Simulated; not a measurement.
# Cu2Se (Berzelianite): how the settings move a single-point run

Question: which choices in the input matter for Cu2Se (Berzelianite)?

Computed with an electronic-structure code (reference: DFT, PBE, plane waves, PAW, unless a step's input says otherwise).

1 further run of the same task is left out (it didn't finish).

### 1 Starting point

The structure is cubic, space group F-43m (No. 216). The conventional cell has a = 5.739 Å, b = 5.739 Å, c = 5.739 Å, α = 90.00°, β = 90.00°, γ = 90.00°. Around Cu (site symmetry -43m) lie 4 Cu at 2.49 Å and 4 Se at 2.49 Å. Cu (site symmetry -43m) has 4 Cu at 2.49 Å and 6 Se at 2.87 Å as nearest neighbours. Se (site symmetry -43m) is surrounded by 10 Cu at 2.49 to 2.87 Å.

Structure file:

```
Cu Se
1.0
     0.00000    2.86966    2.86966
     2.86966    0.00000    2.86966
     2.86966    2.86966    0.00000
Cu Se
2 1
Direct
  0.25000 0.25000 0.25000
  0.50000 0.50000 0.50000
  0.00000 0.00000 0.00000
```

### 2 The reference run

Contents of input.yaml:

```yaml
crystal:
  lattice:
    - [0.0, 2.8696595416, 2.8696595416]
    - [2.8696595416, 0.0, 2.8696595416]
    - [2.8696595416, 2.8696595416, 0.0]
  atoms:
    - { symbol: Cu, position: [0.25, 0.25, 0.25] }
    - { symbol: Cu, position: [0.5, 0.5, 0.5] }
    - { symbol: Se, position: [0.0, 0.0, 0.0] }
kpoints:
  mp_grid: { grid: [6, 6, 6] }
hamiltonian:
  xc: pbe
scf:
  occupations: { method: fermi_dirac, width: 0.02 }
  n_extra_bands: 4
output:
  forces: true
  stress: true
  eigenvalues: true
```

Launch:

```bash
$ dft run input.yaml --threads 4 --pin off --max-ram 3686MiB --backend cpu --events-out ev --progress --plain --runs-dir out
```

The program printed, cut to the lines that bear on the results:

```text
Warning: RAYON_NUM_THREADS=4 ignored (pool sized by the plan → 4); use --threads N
scf.n_extra_bands = 4 over 27 filled bands (N_el = 54.0): the run solves 31 bands
[...]
Pseudopotentials: kind: paw
Pseudopotential: Cu, paw, valence charge 19, recommended cutoff 420 eV (normal), Cu.paw
Pseudopotential: Se, paw, valence charge 16, recommended cutoff 420 eV (normal), Se.paw
Functional definition: PBE
[...]
Crystal: 3 atoms, lattice volume = 47.263 Å³
Basis set: ecut = 420 eV, 941 PW (Γ), exchange–correlation on 60×60×60 points (8 copies of the dense FFT grid, shifted against one another)
Bands: 31, of which v1, the nominal top of the filled ones, is band 27 counted from 1 (26 counted from 0)
Symmetry: 24 space group operations
Space group: F-43m (ITA 216), of the structure as read, at distance tolerance 3.6e-5 Å
k-points: 16 of 216 (time reversal used)
[...]
SCF iter   1: F=—  HF=-18719.268985 eV  |F-HF|=—  |Δ(HF+E_count)|=         —  Δρ=5.77e-3  dr2=1.41e-2  ethr=1.77e-3  ⟨swp⟩=5.2  Hψ=1737  notcnv=0
[...]
SCF iter   7: F=-18719.266346 eV  HF=-18719.266346 eV  |F-HF|=8.82e-8  |Δ(HF+E_count)|=   1.01e-7  Δρ=1.57e-5  dr2=7.85e-8  ethr=1.85e-10  ⟨swp⟩=4.6  Hψ=1981  notcnv=0
[...]
SCF converged after 7 iterations
Free energy (F): -18719.266346 eV
[...]
E sigma→0 (E₀):  -18719.265558 eV
Entropy (-TS):   -0.001575 eV (-0.525 meV/atom)
Fermi energy:    13.143780 eV
[...]
--- Forces (eV/Å), atoms counted from 1 ---
  atom   1  Cu     0.00000000    -0.00000000    -0.00000000
  atom   2  Cu    -0.00000000     0.00000000     0.00000000
  atom   3  Se     0.00000000    -0.00000000     0.00000000
[...]
--- Stress (GPa, compression-positive) ---
        3.254700      -0.000000       0.000000
       -0.000000       3.254700       0.000000
       -0.000000       0.000000       3.254700
  P = ⅓ Tr σ = 3.2547 GPa (32.547 kbar)
--- Band table (eV; the first three rows and the last of 16) ---
[...]
```

Wall time 7.7 s (4 threads of an Arm CPU, shared host); peak memory 0.35 GiB.

### 3 Variant: occupations.method methfessel_paxton, occupations.width 0.001

Edit input.yaml of step 2 so:

```diff
@@ -14,3 +14,3 @@
 scf:
-  occupations: { method: fermi_dirac, width: 0.02 }
+  occupations: { method: methfessel_paxton, width: 0.001 }
   n_extra_bands: 4
```

Launch:

```bash
$ dft run input.yaml --threads 4 --pin off --max-ram 3686MiB --backend cpu --events-out ev --progress --plain --runs-dir out
```

The program printed, cut to the lines that bear on the results:

```text
Warning: RAYON_NUM_THREADS=4 ignored (pool sized by the plan → 4); use --threads N
scf.n_extra_bands = 4 over 27 filled bands (N_el = 54.0): the run solves 31 bands
[...]
[... 4 set-up lines as earlier in the session ...]
[...]
Crystal: 3 atoms, lattice volume = 47.263 Å³
Basis set: ecut = 420 eV, 941 PW (Γ), exchange–correlation on 60×60×60 points (8 copies of the dense FFT grid, shifted against one another)
Bands: 31, of which v1, the nominal top of the filled ones, is band 27 counted from 1 (26 counted from 0)
[... 2 set-up lines as earlier in the session ...]
k-points: 16 of 216 (time reversal used)
[...]
SCF converged after 16 iterations
Stability not checked: this state was not tested for a lower state beside it, because cold or Methfessel-Paxton smearing, or corrected tetrahedra, fill the levels in a way that the test cannot read (fill_not_monotonic; see scf.lower_state_search)
Free energy (F): -18719.264877 eV
[...]
E sigma→0 (E₀):  -18719.264874 eV
Entropy (-TS):   -0.000014 eV (-0.005 meV/atom)
Fermi energy:    13.127059 eV
[...]
--- Forces (eV/Å), atoms counted from 1 ---
  atom   1  Cu     0.00000000    -0.00000000     0.00000000
  atom   2  Cu    -0.00000000     0.00000000     0.00000000
  atom   3  Se     0.00000000     0.00000000     0.00000000
[...]
--- Stress (GPa, compression-positive) ---
        3.251362       0.000000      -0.000000
       -0.000000       3.251362       0.000000
       -0.000000       0.000000       3.251362
  P = ⅓ Tr σ = 3.2514 GPa (32.514 kbar)
--- Band table (eV; the first three rows and the last of 16) ---
[...]
```

Wall time 15 s (4 threads of an Arm CPU, shared host); peak memory 0.34 GiB.

Changing the smearing leaves the energy as it was (+0.2 meV/atom). Cost: 16 SCF cycles against 7, 15 s against 7.7 s.

### 4 Changed: occupations.method gaussian, occupations.width 0.5

Edit input.yaml of step 2 so:

```diff
@@ -14,3 +14,3 @@
 scf:
-  occupations: { method: fermi_dirac, width: 0.02 }
+  occupations: { method: gaussian, width: 0.5 }
   n_extra_bands: 4
```

Launch:

```bash
$ dft run input.yaml --threads 4 --pin off --max-ram 3686MiB --backend cpu --events-out ev --progress --plain --runs-dir out
```

The program printed, cut to the lines that bear on the results:

```text
Warning: RAYON_NUM_THREADS=4 ignored (pool sized by the plan → 4); use --threads N
scf.n_extra_bands = 4 over 27 filled bands (N_el = 54.0): the run solves 31 bands
[...]
[... 4 set-up lines as earlier in the session ...]
[...]
Crystal: 3 atoms, lattice volume = 47.263 Å³
Basis set: ecut = 420 eV, 941 PW (Γ), exchange–correlation on 60×60×60 points (8 copies of the dense FFT grid, shifted against one another)
Bands: 31, of which v1, the nominal top of the filled ones, is band 27 counted from 1 (26 counted from 0)
[... 2 set-up lines as earlier in the session ...]
k-points: 16 of 216 (time reversal used)
[...]
SCF iter   1: F=—  HF=-18719.302204 eV  |F-HF|=—  |Δ(HF+E_count)|=         —  Δρ=4.36e-3  dr2=1.06e-2  ethr=1.77e-3  ⟨swp⟩=4.1  Hψ=1619  notcnv=0
[...]
SCF iter   7: F=-18719.300146 eV  HF=-18719.300146 eV  |F-HF|=3.63e-8  |Δ(HF+E_count)|=   3.36e-7  Δρ=1.65e-5  dr2=7.34e-8  ethr=1.85e-10  ⟨swp⟩=4.0  Hψ=2225  notcnv=0
[...]
SCF converged after 7 iterations
Free energy (F): -18719.300146 eV
[...]
E sigma→0 (E₀):  -18719.260045 eV
Entropy (-TS):   -0.080202 eV (-26.734 meV/atom)
Fermi energy:    13.397956 eV
[...]
--- Forces (eV/Å), atoms counted from 1 ---
  atom   1  Cu     0.00000000    -0.00000000    -0.00000000
  atom   2  Cu    -0.00000000     0.00000000    -0.00000000
  atom   3  Se     0.00000000     0.00000000     0.00000000
[...]
--- Stress (GPa, compression-positive) ---
        3.429578       0.000000      -0.000000
        0.000000       3.429578       0.000000
       -0.000000       0.000000       3.429578
  P = ⅓ Tr σ = 3.4296 GPa (34.296 kbar)
--- Band table (eV; the first three rows and the last of 16) ---
[...]
```

Run time: 7 s. Hardware: 4 threads of an Arm CPU, shared host; peak memory 0.35 GiB.

Changing the smearing moves the energy by +1.8 meV/atom (σ→0 values).

### 5 Changed: occupations.method tetrahedron, width left out

Edit input.yaml of step 2 so:

```diff
@@ -14,3 +14,3 @@
 scf:
-  occupations: { method: fermi_dirac, width: 0.02 }
+  occupations: { method: tetrahedron }
   n_extra_bands: 4
```

Launch:

```bash
$ dft run input.yaml --threads 4 --pin off --max-ram 3686MiB --backend cpu --events-out ev --progress --plain --runs-dir out
```

The program printed, cut to the lines that bear on the results:

```text
Warning: output.forces, output.stress, relax.cell or npt_langevin: where a Kohn–Sham band that disperses or a degenerate level is filled in part under the method tetrahedron, the forces or the stress that this run publishes need not agree with its energy (scf.occupations.method in the [...]
Warning: RAYON_NUM_THREADS=4 ignored (pool sized by the plan → 4); use --threads N
scf.n_extra_bands = 4 over 27 filled bands (N_el = 54.0): the run solves 31 bands
[...]
[... 4 set-up lines as earlier in the session ...]
[...]
Crystal: 3 atoms, lattice volume = 47.263 Å³
Basis set: ecut = 420 eV, 941 PW (Γ), exchange–correlation on 60×60×60 points (8 copies of the dense FFT grid, shifted against one another)
Bands: 31, of which v1, the nominal top of the filled ones, is band 27 counted from 1 (26 counted from 0)
[... 1 set-up line as earlier in the session ...]
[...]
SCF iter   1: F=—  HF=-18719.266393 eV  |F-HF|=—  |Δ(HF+E_count)|=         —  Δρ=6.94e-3  dr2=1.83e-2  ethr=1.77e-3  ⟨swp⟩=5.1  Hψ=1744  notcnv=0
[...]
SCF iter  10: F=-18719.263481 eV  HF=-18719.263481 eV  |F-HF|=3.69e-8  |Δ(HF+E_count)|=   1.34e-7  Δρ=8.83e-6  dr2=3.83e-8  ethr=1.85e-10  ⟨swp⟩=3.0  Hψ=1964  notcnv=0
[...]
SCF converged after 10 iterations
Stability not checked: this state was not tested for a lower state beside it, because cold or Methfessel-Paxton smearing, or corrected tetrahedra, fill the levels in a way that the test cannot read (fill_not_monotonic; see scf.lower_state_search)
Free energy (F): -18719.263481 eV
[...]
E sigma→0 (E₀):  -18719.263481 eV
Entropy (-TS):   -0.000379 eV (-0.126 meV/atom)
Fermi energy:    13.117661 eV
[...]
--- Forces (eV/Å), atoms counted from 1 ---
  atom   1  Cu     0.00000000    -0.00000000     0.00000000
  atom   2  Cu    -0.00000000     0.00000000     0.00000000
  atom   3  Se     0.00000000    -0.00000000     0.00000000
[...]
--- Stress (GPa, compression-positive) ---
        3.283727       0.000000      -0.000000
        0.000000       3.283727       0.000000
       -0.000000       0.000000       3.283727
  P = ⅓ Tr σ = 3.2837 GPa (32.837 kbar)
--- Band table (eV; the first three rows and the last of 16) ---
[...]
```

It took 6.3 s on 4 threads of an Arm CPU, shared host; peak memory 0.35 GiB.

Changing the smearing moves the energy by +0.7 meV/atom (σ→0 values). Cost: 10 SCF cycles against 7.

### 6 Changing settings: mp_grid.grid [4, 4, 4]

Edit input.yaml of step 2 so:

```diff
@@ -10,3 +10,3 @@
 kpoints:
-  mp_grid: { grid: [6, 6, 6] }
+  mp_grid: { grid: [4, 4, 4] }
 hamiltonian:
```

Launch:

```bash
$ dft run input.yaml --threads 4 --pin off --max-ram 3686MiB --backend cpu --events-out ev --progress --plain --runs-dir out
```

The program printed, cut to the lines that bear on the results:

```text
Warning: RAYON_NUM_THREADS=4 ignored (pool sized by the plan → 4); use --threads N
scf.n_extra_bands = 4 over 27 filled bands (N_el = 54.0): the run solves 31 bands
[...]
[... 4 set-up lines as earlier in the session ...]
[...]
Crystal: 3 atoms, lattice volume = 47.263 Å³
Basis set: ecut = 420 eV, 941 PW (Γ), exchange–correlation on 60×60×60 points (8 copies of the dense FFT grid, shifted against one another)
Bands: 31, of which v1, the nominal top of the filled ones, is band 27 counted from 1 (26 counted from 0)
[... 2 set-up lines as earlier in the session ...]
k-points: 8 of 64 (time reversal used)
[...]
SCF iter   1: F=—  HF=-18719.163259 eV  |F-HF|=—  |Δ(HF+E_count)|=         —  Δρ=6.82e-3  dr2=1.64e-2  ethr=1.77e-3  ⟨swp⟩=5.1  Hψ=879  notcnv=0
[...]
SCF iter   9: F=-18719.160759 eV  HF=-18719.160759 eV  |F-HF|=6.55e-8  |Δ(HF+E_count)|=   7.44e-8  Δρ=1.30e-5  dr2=5.90e-8  ethr=1.85e-10  ⟨swp⟩=3.1  Hψ=940  notcnv=0
[...]
SCF converged after 9 iterations
Free energy (F): -18719.160759 eV
[...]
E sigma→0 (E₀):  -18719.158709 eV
Entropy (-TS):   -0.004101 eV (-1.367 meV/atom)
Fermi energy:    13.054491 eV
[...]
--- Forces (eV/Å), atoms counted from 1 ---
  atom   1  Cu     0.00000000    -0.00000000    -0.00000000
  atom   2  Cu    -0.00000000     0.00000000     0.00000000
  atom   3  Se     0.00000000     0.00000000     0.00000000
[...]
--- Stress (GPa, compression-positive) ---
        3.785455       0.000000       0.000000
        0.000000       3.785455       0.000000
       -0.000000       0.000000       3.785455
  P = ⅓ Tr σ = 3.7855 GPa (37.855 kbar)
--- Band table (eV; the first three rows and the last of 8) ---
[...]
```

Wall time 4.8 s (4 threads of an Arm CPU, shared host); peak memory 0.33 GiB.

Changing the k-point mesh moves the energy by +35.2 meV/atom, and the pressure goes from 3.3 to 3.8 GPa. Sampling errors of the energy have no fixed sign. Cost: 9 SCF cycles against 7, 4.8 s against 7.7 s.

### 7 Variant: ecutwfc 350

Edit input.yaml of step 2 so:

```diff
@@ -20 +20,3 @@
   eigenvalues: true
+basis:
+  ecutwfc: 350
```

Launch:

```bash
$ dft run input.yaml --threads 4 --pin off --max-ram 3686MiB --backend cpu --events-out ev --progress --plain --runs-dir out
```

The program printed, cut to the lines that bear on the results:

```text
Warning: basis.ecutwfc = 350 eV is below the records' recommended 420 eV, and the density's cutoff is lower with it unless basis.ecutrho_ratio is high enough to keep the records' density cutoff: compare with a run at a higher cutoff
Warning: RAYON_NUM_THREADS=4 ignored (pool sized by the plan → 4); use --threads N
scf.n_extra_bands = 4 over 27 filled bands (N_el = 54.0): the run solves 31 bands
[...]
[... 4 set-up lines as earlier in the session ...]
[...]
Crystal: 3 atoms, lattice volume = 47.263 Å³
Basis set: ecut = 350 eV, 725 PW (Γ), exchange–correlation on 50×50×50 points (8 copies of the dense FFT grid, shifted against one another)
Bands: 31, of which v1, the nominal top of the filled ones, is band 27 counted from 1 (26 counted from 0)
[... 2 set-up lines as earlier in the session ...]
k-points: 16 of 216 (time reversal used)
[...]
SCF iter   1: F=—  HF=-18719.244920 eV  |F-HF|=—  |Δ(HF+E_count)|=         —  Δρ=5.99e-3  dr2=1.47e-2  ethr=1.77e-3  ⟨swp⟩=5.2  Hψ=1723  notcnv=0
[...]
SCF iter   7: F=-18719.242070 eV  HF=-18719.242070 eV  |F-HF|=5.54e-8  |Δ(HF+E_count)|=   2.44e-7  Δρ=1.37e-5  dr2=5.17e-8  ethr=1.85e-10  ⟨swp⟩=3.6  Hψ=2213  notcnv=0
[...]
SCF converged after 7 iterations
Free energy (F): -18719.242070 eV
[...]
E sigma→0 (E₀):  -18719.241277 eV
Entropy (-TS):   -0.001587 eV (-0.529 meV/atom)
Fermi energy:    13.138517 eV
[...]
--- Forces (eV/Å), atoms counted from 1 ---
  atom   1  Cu     0.00000000    -0.00000000    -0.00000000
  atom   2  Cu    -0.00000000     0.00000000     0.00000000
  atom   3  Se     0.00000000     0.00000000    -0.00000000
[...]
--- Stress (GPa, compression-positive) ---
        3.369548      -0.000000      -0.000000
        0.000000       3.369548       0.000000
       -0.000000       0.000000       3.369548
  P = ⅓ Tr σ = 3.3695 GPa (33.695 kbar)
--- Band table (eV; the first three rows and the last of 16) ---
[...]
```

Run time: 5.9 s. Hardware: 4 threads of an Arm CPU, shared host; peak memory 0.33 GiB.

Changing the cutoff moves the energy by +8.1 meV/atom. The lower cutoff gives the higher energy: the smaller basis describes the state less well. The log warns that the cutoff is under what these potentials recommend, so the shift is basis error.

### 8 Changing settings: ecutrho_ratio 12

Edit input.yaml of step 2 so:

```diff
@@ -16,2 +16,3 @@
   n_extra_bands: 4
+  max_iter: 71
 output:
@@ -20 +21,3 @@
   eigenvalues: true
+basis:
+  ecutrho_ratio: 12
```

Launch:

```bash
$ dft run input.yaml --threads 4 --pin off --max-ram 3686MiB --backend cpu --events-out ev --progress --plain --runs-dir out
```

The program printed, cut to the lines that bear on the results:

```text
Warning: RAYON_NUM_THREADS=4 ignored (pool sized by the plan → 4); use --threads N
scf.n_extra_bands = 4 over 27 filled bands (N_el = 54.0): the run solves 31 bands
[...]
[... 4 set-up lines as earlier in the session ...]
[...]
Crystal: 3 atoms, lattice volume = 47.263 Å³
Basis set: ecut = 420 eV, 941 PW (Γ), exchange–correlation on 96×96×96 points (8 copies of the dense FFT grid, shifted against one another)
Bands: 31, of which v1, the nominal top of the filled ones, is band 27 counted from 1 (26 counted from 0)
[... 2 set-up lines as earlier in the session ...]
k-points: 16 of 216 (time reversal used)
[...]
SCF iter   1: F=—  HF=-18719.268972 eV  |F-HF|=—  |Δ(HF+E_count)|=         —  Δρ=5.77e-3  dr2=1.41e-2  ethr=1.77e-3  ⟨swp⟩=5.2  Hψ=1736  notcnv=0
[...]
SCF iter   7: F=-18719.266327 eV  HF=-18719.266328 eV  |F-HF|=7.90e-8  |Δ(HF+E_count)|=   5.53e-8  Δρ=1.54e-5  dr2=7.13e-8  ethr=1.85e-10  ⟨swp⟩=4.1  Hψ=1812  notcnv=0
[...]
SCF converged after 7 iterations
Free energy (F): -18719.266327 eV
[...]
E sigma→0 (E₀):  -18719.265540 eV
Entropy (-TS):   -0.001575 eV (-0.525 meV/atom)
Fermi energy:    13.143784 eV
[...]
--- Forces (eV/Å), atoms counted from 1 ---
  atom   1  Cu     0.00000000    -0.00000000     0.00000000
  atom   2  Cu    -0.00000000     0.00000000     0.00000000
  atom   3  Se     0.00000000     0.00000000     0.00000000
[...]
--- Stress (GPa, compression-positive) ---
        3.254699      -0.000000      -0.000000
       -0.000000       3.254699       0.000000
       -0.000000       0.000000       3.254699
  P = ⅓ Tr σ = 3.2547 GPa (32.547 kbar)
--- Band table (eV; the first three rows and the last of 16) ---
[...]
```

Wall time 19 s (4 threads of an Arm CPU, shared host); peak memory 0.42 GiB.

Changing the numerical grids leaves the energy as it was (0.0 meV/atom). Cost: 19 s against 7.7 s.

### 9 Side by side

```
                                                             run     ending        energy change  pressure (GPa)  gap (eV)  force (eV/Å)  cycles   time
                                                       reference  converged                    0             3.3      0.00          0.00       7  7.7 s
1: occupations.method methfessel_paxton, occupations.width 0.001  converged  +0.2 meV/atom (σ→0)             3.3      0.00          0.00      16   15 s
           2: occupations.method gaussian, occupations.width 0.5  converged  +1.8 meV/atom (σ→0)             3.4      0.00          0.00       7    7 s
               3: occupations.method tetrahedron, width left out  converged  +0.7 meV/atom (σ→0)             3.3      0.00          0.00      10  6.3 s
                                       4: mp_grid.grid [4, 4, 4]  converged       +35.2 meV/atom             3.8      0.00          0.00       9  4.8 s
                                                  5: ecutwfc 350  converged        +8.1 meV/atom             3.4      0.00          0.00       7  5.9 s
                                             6: ecutrho_ratio 12  converged         0.0 meV/atom             3.3      0.00          0.00       7   19 s
```

Residual by cycle in the longest SCF loop of each run; runs are numbered as in the table. The quantity is the density residual dr2, in eV.

```
cycle  reference    run 1   run 2    run 3    run 4    run 5    run 6
    1     0.0141   0.0138  0.0106   0.0183   0.0164   0.0147   0.0141
    2    0.00292   0.0106  0.0341  0.00302   0.0138  0.00447  0.00241
    4     3.1e-4  0.00995  3.6e-4   3.8e-4  0.00177   4.9e-4   1.5e-4
    5     5.8e-6  0.00916  2.5e-5   5.7e-5   1.1e-4   4.6e-5   6.5e-6
    6     4.3e-7   0.0068  4.4e-6   9.5e-6   1.1e-5   1.2e-6   2.7e-7
    8          -   4.6e-4       -   2.2e-7   4.8e-7        -        -
    9          -   6.4e-6       -   1.5e-7   5.9e-8        -        -
   11          -   9.0e-7       -        -        -        -        -
   12          -   6.5e-7       -        -        -        -        -
   13          -   5.4e-7       -        -        -        -        -
   15          -   3.5e-7       -        -        -        -        -
   16          -   1.4e-8       -        -        -        -        -
```

Run 5 ran under the cutoff that the potentials recommend, as the log warns, so basis error is mixed into its values. Of the variants the dearest is «ecutrho_ratio 12» (19 s), the cheapest «mp_grid.grid [4, 4, 4]» (4.8 s), on a shared host.
